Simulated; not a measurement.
The calculation used an electronic-structure code, DFT PBE, scalar-relativistic, plane waves, PAW, and for the lanthanide a 4f-in-core norm-conserving potential. Settings: cutoff 660 eV, Γ-centred meshes spaced at most about 0.3 Å⁻¹, and about 0.25 Å⁻¹ or finer for metals (2π included), Gaussian smearing. No spin polarisation.

Temperature and zero-point effects are left out.

Question: Order these relaxed structures of PrSi by energy, lowest first, with the energy over the lowest of them.
A.

Space group Pnma (No. 62). a = 8.325 Å, b = 3.967 Å, c = 5.973 Å, α = 90.00°, β = 90.00°, γ = 90.00°
| atom | site | symmetry | x | y | z |
| --- | --- | --- | --- | --- | --- |
| Pr | 4c | .m. | 0.6794 | 0.2500 | 0.3861 |
| Si | 4c | .m. | 0.5348 | 0.2500 | 0.8798 |

B.

Space group P-6m2 (No. 187). a = 3.898 Å, b = 3.898 Å, c = 4.221 Å, α = 90.00°, β = 90.00°, γ = 120.00°
| atom | site | symmetry | x | y | z |
| --- | --- | --- | --- | --- | --- |
| Pr | 1f | -6m2 | 0.6667 | 0.3333 | 0.5000 |
| Si | 1c | -6m2 | 0.3333 | 0.6667 | 0.0000 |

Answer: A (0 meV/atom), B (573 meV/atom). Forms: A FeB type, Pnma; B tungsten carbide type, P-6m2. Counting Si atoms around Pr (those within 1.25 times the shortest such distance or 1.15 times the sum of covalent radii, 1.27 where that leaves under three): A has Pr 7; B has Pr 6. A holds Si–Si chains (shortest 2.52 Å); in B the shortest Si–Si distance is 3.90 Å. Origin: A, reached from a Materials Project cell; B, invented.

Cells relaxed within their symmetry can be saddle points. Some types were kept out of the candidates beforehand, so the set may lack a known form.

The lanthanide is trivalent by construction, without f bands, f moments or other valences.
